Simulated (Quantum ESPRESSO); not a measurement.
# TaRu (Pm-3m) in Quantum ESPRESSO: reference runs

How does TaRu come out in PBE? The cell is run as given and disturbed.

Program: Quantum ESPRESSO 7.5. These are calculated values, not measurements. Logs are shortened: lines on timing, memory, paths and dates and some standing lists are left out, and cuts for length are marked.

### Step 1. The structure

Symmetry: Pm-3m, No. 221, cubic system. The conventional cell has a = 3.187 Å, b = 3.187 Å, c = 3.187 Å, α = 90.00°, β = 90.00°, γ = 90.00°. Ta (site symmetry m-3m) has 8 Ru at 2.76 Å as nearest neighbours. Ru (site symmetry m-3m) is surrounded by 8 Ta at 2.76 Å.

### Step 2. Single point, PBE

pw.in reads:

```
&CONTROL
  calculation = 'scf'
  prefix = 'pwscf'
  outdir = './tmp'
  pseudo_dir = './pseudo'
  tprnfor = .true.
  tstress = .true.
  disk_io = 'nowf'
/
&SYSTEM
  ibrav = 0
  nat = 2
  ntyp = 2
  ecutwfc = 60
  ecutrho = 440
  nbnd = 22
  occupations = 'smearing'
  smearing = 'fd'
  degauss = 0.00367493
/
&ELECTRONS
  conv_thr = 4d-10
  electron_maxstep = 120
  mixing_beta = 0.5
/
ATOMIC_SPECIES
Ta   180.9479 Ta_pbe_v1.uspp.F.UPF
Ru   101.0700 Ru_ONCV_PBE-1.0.oncvpsp.upf
CELL_PARAMETERS angstrom
   3.1870000000    0.0000000000    0.0000000000
   0.0000000000    3.1870000000    0.0000000000
   0.0000000000    0.0000000000    3.1870000000
ATOMIC_POSITIONS crystal
Ta     0.5000000000    0.5000000000    0.5000000000
Ru     0.0000000000    0.0000000000    0.0000000000
K_POINTS automatic
8 8 8 0 0 0
```

Potentials or basis: SSSP 1.3 efficiency PBE.

Command:

```bash
OMP_NUM_THREADS=1 pw.x -in pw.in > pw.out
```

pw.out:

```text
This program is part of the open-source Quantum ESPRESSO suite
     for quantum simulation of materials; please cite
[... 9 lines left out ...]
     --------------------
     sticks:   dense  smooth     PW     G-vecs:    dense   smooth      PW
     Sum        1273     681    221                34049    13613    2373

     Using Slab Decomposition

     bravais-lattice index     =            0
     lattice parameter (alat)  =       6.0226  a.u.
     unit-cell volume          =     218.4453 (a.u.)^3
     number of atoms/cell      =            2
     number of atomic types    =            2
     number of electrons       =        29.00
     number of Kohn-Sham states=           22
     kinetic-energy cutoff     =      60.0000  Ry
     charge density cutoff     =     440.0000  Ry
     scf convergence threshold =      4.0E-10
     mixing beta               =       0.5000
     number of iterations used =            8  plain     mixing
     Exchange-correlation= PBE
                           (   1   4   3   4   0   0   0)

     celldm(1)=   6.022557  celldm(2)=   0.000000  celldm(3)=   0.000000
     celldm(4)=   0.000000  celldm(5)=   0.000000  celldm(6)=   0.000000

     crystal axes: (cart. coord. in units of alat)
               a(1) = (   1.000000   0.000000   0.000000 )
               a(2) = (   0.000000   1.000000   0.000000 )
               a(3) = (   0.000000   0.000000   1.000000 )

     reciprocal axes: (cart. coord. in units 2 pi/alat)
               b(1) = (  1.000000  0.000000  0.000000 )
               b(2) = (  0.000000  1.000000  0.000000 )
               b(3) = (  0.000000  0.000000  1.000000 )

     PseudoPot. # 1 for Ta read from file:
     Ta_pbe_v1.uspp.F.UPF
     Pseudo is Ultrasoft + core correction, Zval = 13.0
     Generated by new atomic code, or converted to UPF format
     Using radial grid of  921 points,  7 beta functions with:
                l(1) =   0
                l(2) =   0
                l(3) =   1
                l(4) =   1
                l(5) =   2
                l(6) =   2
                l(7) =   3
     Q(r) pseudized with  6 coefficients,  rinner =    1.300   1.300   1.300
                                                       1.300   1.300   1.300
                                                       1.300

     PseudoPot. # 2 for Ru read from file:
     Ru_ONCV_PBE-1.0.oncvpsp.upf
     Pseudo is Norm-conserving, Zval = 16.0
     Generated using ONCVPSP code by D. R. Hamann
     Using radial grid of 1458 points,  6 beta functions with:
                l(1) =   0
                l(2) =   0
                l(3) =   1
                l(4) =   1
                l(5) =   2
                l(6) =   2

     atomic species   valence    mass     pseudopotential
     Ta               13.00   180.94790     Ta( 1.00)
     Ru               16.00   101.07000     Ru( 1.00)

     48 Sym. Ops., with inversion, found

   Cartesian axes

     site n.     atom                  positions (alat units)
         1        Ta     tau(   1) = (   0.5000000   0.5000000   0.5000000  )
         2        Ru     tau(   2) = (   0.0000000   0.0000000   0.0000000  )

     number of k points=    35  Fermi-Dirac smearing, width (Ry)=  0.0037
                       cart. coord. in units 2pi/alat
        k(    1) = (   0.0000000   0.0000000   0.0000000), wk =   0.0039062
        k(    2) = (   0.0000000   0.0000000   0.1250000), wk =   0.0234375
        k(    3) = (   0.0000000   0.0000000   0.2500000), wk =   0.0234375
        k(    4) = (   0.0000000   0.0000000   0.3750000), wk =   0.0234375
        k(    5) = (   0.0000000   0.0000000  -0.5000000), wk =   0.0117188
        k(    6) = (   0.0000000   0.1250000   0.1250000), wk =   0.0468750
[... 27 lines left out ...]
        k(   34) = (   0.3750000  -0.5000000  -0.5000000), wk =   0.0234375
        k(   35) = (  -0.5000000  -0.5000000  -0.5000000), wk =   0.0039062

     Dense  grid:    34049 G-vectors     FFT dimensions: (  45,  45,  45)

     Smooth grid:    13613 G-vectors     FFT dimensions: (  30,  30,  30)

     Initial potential from superposition of free atoms

     starting charge      28.9983, renormalised to      29.0000

     negative rho (up, down):  9.487E-02 0.000E+00
     Starting wfcs are   23 randomized atomic wfcs

     Self-consistent Calculation

     iteration #  1     ecut=    60.00 Ry     beta= 0.50
     Davidson diagonalization with overlap
     ethr =  1.00E-02,  avg # of iterations =  3.3

     negative rho (up, down):  9.741E-02 0.000E+00

     total energy              =    -330.22743281 Ry
     estimated scf accuracy    <       0.48025708 Ry

     iteration #  2     ecut=    60.00 Ry     beta= 0.50
     Davidson diagonalization with overlap
     ethr =  1.66E-03,  avg # of iterations =  2.2

     negative rho (up, down):  9.809E-02 0.000E+00

     total energy              =    -330.09644741 Ry
     estimated scf accuracy    <       3.38808728 Ry
[... 64 lines left out ...]
     iteration # 10     ecut=    60.00 Ry     beta= 0.50
     Davidson diagonalization with overlap
     ethr =  1.44E-11,  avg # of iterations =  2.1

     negative rho (up, down):  1.011E-01 0.000E+00

     total energy              =    -330.46858035 Ry
     estimated scf accuracy    <          1.9E-09 Ry

     iteration # 11     ecut=    60.00 Ry     beta= 0.50
     Davidson diagonalization with overlap
     ethr =  6.40E-12,  avg # of iterations =  2.0

     negative rho (up, down):  1.011E-01 0.000E+00

     End of self-consistent calculation

          k = 0.0000 0.0000 0.0000 (  1743 PWs)   bands (ev):

   -51.9263 -47.4966 -21.8919 -21.8919 -21.8919 -13.8105 -13.8105 -13.8105
    12.4823  15.4610  15.4610  18.9224  18.9224  18.9224  22.2418  22.2418
    25.2341  25.2341  25.2341  29.1996  29.1996  29.1996

          k = 0.0000 0.0000 0.1250 (  1739 PWs)   bands (ev):

   -51.9251 -47.4954 -21.9051 -21.8893 -21.8893 -13.8578 -13.8105 -13.8105
    12.8220  15.6318  15.7127  18.8936  18.8936  19.0328  21.8601  22.3736
    24.2609  24.2609  25.0075  28.1778  30.5342  30.5342

          k = 0.0000 0.0000 0.2500 (  1747 PWs)   bands (ev):

   -51.9220 -47.4924 -21.9367 -21.8832 -21.8832 -13.9706 -13.8105 -13.8105
    13.7634  16.1296  16.3164  18.8546  18.8546  19.3315  20.8888  22.6094
    22.7793  22.7793  24.4391  26.4070  33.0770  33.0770
[... 55 lines left out ...]
          k = 0.0000 0.3750 0.3750 (  1706 PWs)   bands (ev):

   -51.9132 -47.4792 -21.9785 -21.9715 -21.8673 -14.0333 -14.0148 -13.7887
    15.2584  15.8160  17.4726  17.8358  19.2199  19.8532  21.4403  22.2351
    22.4058  24.2856  25.4262  26.1586  30.6134  33.5330

          k = 0.0000 0.3750-0.5000 (  1686 PWs)   bands (ev):

   -51.9123 -47.4775 -21.9916 -21.9763 -21.8656 -14.0597 -14.0143 -13.7849
    15.2551  15.5972  17.4463  17.4719  19.7583  20.7690  21.2196  22.4020
    22.5931  24.9862  25.2615  25.5583  30.5107  33.1147

          k = 0.0000-0.5000-0.5000 (  1692 PWs)   bands (ev):

   -51.9113 -47.4756 -21.9935 -21.9935 -21.8641 -14.0484 -14.0484 -13.7805
    15.1002  15.4141  17.2561  17.2561  20.9047  21.3487  21.7551  21.7551
    22.8419  25.2690  25.4960  25.4960  29.9048  32.8822

          k = 0.1250 0.1250 0.1250 (  1716 PWs)   bands (ev):

   -51.9227 -47.4927 -21.9039 -21.9039 -21.8959 -13.8684 -13.8470 -13.8470
    13.4514  16.0762  16.0762  18.5754  18.5754  19.4518  22.0479  22.0479
    22.3468  24.2615  24.2615  30.2443  30.2443  30.2927

          k = 0.1250 0.1250 0.2500 (  1731 PWs)   bands (ev):

   -51.9199 -47.4893 -21.9363 -21.8973 -21.8953 -13.9615 -13.8493 -13.8478
    14.2820  16.4758  16.6710  18.3460  18.4048  19.2582  21.4746  21.9696
    22.4621  22.8389  24.3711  28.2608  31.5092  32.6265

          k = 0.1250 0.1250 0.3750 (  1715 PWs)   bands (ev):
[... 29 lines left out ...]
          k = 0.1250 0.3750 0.3750 (  1702 PWs)   bands (ev):

   -51.9123 -47.4774 -21.9747 -21.9694 -21.8828 -14.0314 -14.0173 -13.8299
    15.5860  16.0943  17.4310  17.6907  19.1195  19.4326  21.4971  22.1894
    22.4728  24.6994  24.9396  27.4623  30.4484  33.2351

          k = 0.1250 0.3750-0.5000 (  1700 PWs)   bands (ev):

   -51.9113 -47.4757 -21.9884 -21.9726 -21.8809 -14.0606 -14.0164 -13.8267
    15.5629  15.8936  17.4015  17.4216  19.5797  20.3322  21.2581  22.0351
    22.6433  24.9452  25.9251  26.4751  30.4275  32.5170

          k = 0.1250-0.5000-0.5000 (  1704 PWs)   bands (ev):

   -51.9104 -47.4739 -21.9894 -21.9894 -21.8790 -14.0514 -14.0514 -13.8236
    15.4255  15.7236  17.2389  17.2389  20.9160  21.0603  21.0603  21.3705
    23.0543  25.2941  26.3482  26.3482  29.6861  32.0975

          k = 0.2500 0.2500 0.2500 (  1713 PWs)   bands (ev):

   -51.9148 -47.4815 -21.9313 -21.9313 -21.9275 -13.9461 -13.9364 -13.9364
    15.6783  17.4387  17.4387  17.6930  17.7693  17.7693  22.2147  22.2147
    23.1412  23.1412  23.6513  30.2457  31.2017  31.2017

          k = 0.2500 0.2500 0.3750 (  1715 PWs)   bands (ev):

   -51.9124 -47.4774 -21.9678 -21.9291 -21.9233 -14.0342 -13.9395 -13.9242
    16.2035  16.9901  17.5373  17.6303  17.8984  18.4414  21.8810  21.9212
    22.5489  24.0505  24.9614  28.8861  30.8330  33.0833

          k = 0.2500 0.2500-0.5000 (  1710 PWs)   bands (ev):

   -51.9113 -47.4758 -21.9833 -21.9293 -21.9200 -14.0728 -13.9408 -13.9166
    16.2608  16.7380  17.5592  17.5953  18.2614  19.0165  21.4002  21.6937
    22.4052  24.6179  26.3795  27.0456  31.6315  32.3361

          k = 0.2500 0.3750 0.3750 (  1721 PWs)   bands (ev):

   -51.9100 -47.4732 -21.9654 -21.9643 -21.9201 -14.0269 -14.0232 -13.9279
    16.3602  16.7723  17.3702  17.6153  18.5609  18.7938  21.6096  21.7358
    23.2408  24.3729  26.1394  29.2530  30.1197  32.1417

          k = 0.2500 0.3750-0.5000 (  1712 PWs)   bands (ev):

   -51.9091 -47.4714 -21.9806 -21.9637 -21.9175 -14.0627 -14.0217 -13.9264
    16.2854  16.6417  17.3860  17.4366  18.9882  19.4644  21.2328  21.5710
    23.3642  24.9020  27.5489  27.6569  30.4277  30.9708

          k = 0.2500-0.5000-0.5000 (  1732 PWs)   bands (ev):

   -51.9081 -47.4696 -21.9795 -21.9795 -21.9149 -14.0586 -14.0586 -13.9265
    16.2534  16.5784  17.2423  17.2423  19.8619  19.8619  20.9432  21.3725
    23.7059  25.3555  27.9963  27.9963  29.1807  30.4087

          k = 0.3750 0.3750 0.3750 (  1712 PWs)   bands (ev):

   -51.9078 -47.4689 -21.9603 -21.9560 -21.9560 -14.0291 -14.0291 -14.0177
    16.7232  17.4070  17.4070  17.9948  18.3157  18.3157  21.4361  21.4361
    24.3509  24.3509  27.1944  29.7926  30.9438  31.1698

          k = 0.3750 0.3750-0.5000 (  1716 PWs)   bands (ev):

   -51.9068 -47.4671 -21.9728 -21.9567 -21.9521 -14.0649 -14.0316 -14.0195
    16.8633  17.1321  17.5092  18.0198  18.3489  18.8728  21.1156  21.3513
    24.3676  25.0465  28.2657  28.9978  29.4707  30.9467

          k = 0.3750-0.5000-0.5000 (  1700 PWs)   bands (ev):

   -51.9059 -47.4653 -21.9695 -21.9695 -21.9507 -14.0658 -14.0658 -14.0275
    17.1480  17.3685  17.3685  17.7007  18.8387  18.8387  20.9707  21.2012
    24.7442  25.4181  28.7860  28.8413  29.6433  29.6433

          k =-0.5000-0.5000-0.5000 (  1736 PWs)   bands (ev):

   -51.9050 -47.4635 -21.9654 -21.9654 -21.9654 -14.0689 -14.0689 -14.0689
    17.5391  17.5391  17.5391  18.3437  18.3437  18.3437  20.9821  20.9821
    25.4443  25.4443  28.2041  28.9015  30.4911  30.4911

     the Fermi energy is    21.2671 ev

!    total energy              =    -330.46858035 Ry
     estimated scf accuracy    <          2.4E-11 Ry
     smearing contrib. (-TS)   =      -0.00199380 Ry
     internal energy E=F+TS    =    -330.46658655 Ry

     The total energy is F=E-TS. E is the sum of the following terms:
     one-electron contribution =     -58.66802873 Ry
     hartree contribution      =      45.87080649 Ry
     xc contribution           =     -62.05422416 Ry
     ewald contribution        =    -255.61514015 Ry

     convergence has been achieved in  11 iterations

     negative rho (up, down):  1.011E-01 0.000E+00

     Forces acting on atoms (cartesian axes, Ry/au):

     atom    1 type  1   force =     0.00000000    0.00000000    0.00000000
     atom    2 type  2   force =     0.00000000    0.00000000    0.00000000

     Total force =     0.000000     Total SCF correction =     0.000000

     Computing stress (Cartesian axis) and pressure

     negative rho (up, down):  1.011E-01 0.000E+00
          total   stress  (Ry/bohr**3)                   (kbar)     P=      -31.17
  -0.00021186   0.00000000   0.00000000          -31.17        0.00        0.00
   0.00000000  -0.00021186   0.00000000            0.00      -31.17        0.00
   0.00000000   0.00000000  -0.00021186            0.00        0.00      -31.17

=------------------------------------------------------------------------------=
   JOB DONE.
=------------------------------------------------------------------------------=
```

Run time: 22 s. Hardware: 1 thread of Arm Neoverse V2, shared host; peak memory 0.26 GiB.

What came out:

```yaml
Free_energy: -4496.2541 eV
Pressure: -3.1 GPa
Band_gap_on_the_k_mesh: none (metal or under the smearing width)
```

Spin-orbit coupling is left out, which matters for the levels of Ta.

### Step 3. Single point, PBE (atoms moved at random, drawn with an rms of 0.05 Å)

pw.in: that of step 2 with these lines changed.

```diff
@@ -33,4 +33,4 @@
 ATOMIC_POSITIONS crystal
-Ta     0.5000000000    0.5000000000    0.5000000000
-Ru     0.0000000000    0.0000000000    0.0000000000
+Ta     0.4842480000    0.4995210000    0.5069700000
+Ru    -0.0023460000   -0.0166010000    0.0061690000
 K_POINTS automatic
```

Potentials or basis: SSSP 1.3 efficiency PBE.

Command:

```bash
OMP_NUM_THREADS=1 pw.x -in pw.in > pw.out
```

pw.out:

```text
This program is part of the open-source Quantum ESPRESSO suite
     for quantum simulation of materials; please cite
[... 6 lines left out ...]
     --------------------
     sticks:   dense  smooth     PW     G-vecs:    dense   smooth      PW
     Sum        1273     681    221                34049    13613    2373

     Using Slab Decomposition

     bravais-lattice index     =            0
     lattice parameter (alat)  =       6.0226  a.u.
     unit-cell volume          =     218.4453 (a.u.)^3
     number of atoms/cell      =            2
     number of atomic types    =            2
     number of electrons       =        29.00
     number of Kohn-Sham states=           22
     kinetic-energy cutoff     =      60.0000  Ry
     charge density cutoff     =     440.0000  Ry
     scf convergence threshold =      4.0E-10
     mixing beta               =       0.5000
     number of iterations used =            8  plain     mixing
     Exchange-correlation= PBE
                           (   1   4   3   4   0   0   0)

     celldm(1)=   6.022557  celldm(2)=   0.000000  celldm(3)=   0.000000
     celldm(4)=   0.000000  celldm(5)=   0.000000  celldm(6)=   0.000000

     crystal axes: (cart. coord. in units of alat)
               a(1) = (   1.000000   0.000000   0.000000 )
               a(2) = (   0.000000   1.000000   0.000000 )
               a(3) = (   0.000000   0.000000   1.000000 )

     reciprocal axes: (cart. coord. in units 2 pi/alat)
               b(1) = (  1.000000  0.000000  0.000000 )
               b(2) = (  0.000000  1.000000  0.000000 )
               b(3) = (  0.000000  0.000000  1.000000 )
[... 38 lines left out ...]
         1        Ta     tau(   1) = (   0.4842480   0.4995210   0.5069700  )
         2        Ru     tau(   2) = (  -0.0023460  -0.0166010   0.0061690  )

     number of k points=   260  Fermi-Dirac smearing, width (Ry)=  0.0037

     Number of k-points >= 100: set verbosity='high' to print them.

     Dense  grid:    34049 G-vectors     FFT dimensions: (  45,  45,  45)

     Smooth grid:    13613 G-vectors     FFT dimensions: (  30,  30,  30)

     Initial potential from superposition of free atoms

     starting charge      28.9983, renormalised to      29.0000

     negative rho (up, down):  9.402E-02 0.000E+00
     Starting wfcs are   23 randomized atomic wfcs

     Self-consistent Calculation

     iteration #  1     ecut=    60.00 Ry     beta= 0.50
     Davidson diagonalization with overlap
     ethr =  1.00E-02,  avg # of iterations =  3.7

     negative rho (up, down):  9.636E-02 0.000E+00
[... 85 lines left out ...]
     iteration # 11     ecut=    60.00 Ry     beta= 0.50
     Davidson diagonalization with overlap
     ethr =  4.02E-12,  avg # of iterations =  2.0

     negative rho (up, down):  9.991E-02 0.000E+00

     End of self-consistent calculation

     Number of k-points >= 100: set verbosity='high' to print the bands.

     the Fermi energy is    21.2607 ev

!    total energy              =    -330.46793972 Ry
     estimated scf accuracy    <          5.7E-11 Ry
     smearing contrib. (-TS)   =      -0.00195724 Ry
     internal energy E=F+TS    =    -330.46598248 Ry

     The total energy is F=E-TS. E is the sum of the following terms:
     one-electron contribution =     -58.79254629 Ry
     hartree contribution      =      45.93542864 Ry
     xc contribution           =     -62.05743669 Ry
     ewald contribution        =    -255.55142814 Ry

     convergence has been achieved in  11 iterations

     negative rho (up, down):  9.991E-02 0.000E+00

     Forces acting on atoms (cartesian axes, Ry/au):

     atom    1 type  1   force =     0.00654064   -0.00773507   -0.00040192
     atom    2 type  2   force =    -0.00654064    0.00773507    0.00040192

     Total force =     0.014337     Total SCF correction =     0.000001

     Computing stress (Cartesian axis) and pressure

     negative rho (up, down):  9.991E-02 0.000E+00
          total   stress  (Ry/bohr**3)                   (kbar)     P=      -28.28
  -0.00019540  -0.00000794  -0.00000032          -28.74       -1.17       -0.05
  -0.00000794  -0.00020377   0.00000041           -1.17      -29.97        0.06
  -0.00000032   0.00000041  -0.00017765           -0.05        0.06      -26.13

=------------------------------------------------------------------------------=
   JOB DONE.
=------------------------------------------------------------------------------=
```

It took 2 min on 1 thread of Arm Neoverse V2, shared host; peak memory 0.39 GiB.

Results:

```
Free energy            : -4496.2454 eV
Pressure               : -2.8 GPa
Largest force          : 0.261 eV/Å
Band gap on the k mesh : none (metal or under the smearing width)
```

Forces on the atoms (eV/Å):
```
Ta   0.168 -0.199 -0.010
Ru  -0.168  0.199  0.010
```

Stress tensor (GPa, compression positive):
```
-2.87 -0.12  0.00
-0.12 -3.00  0.01
 0.00  0.01 -2.61
```
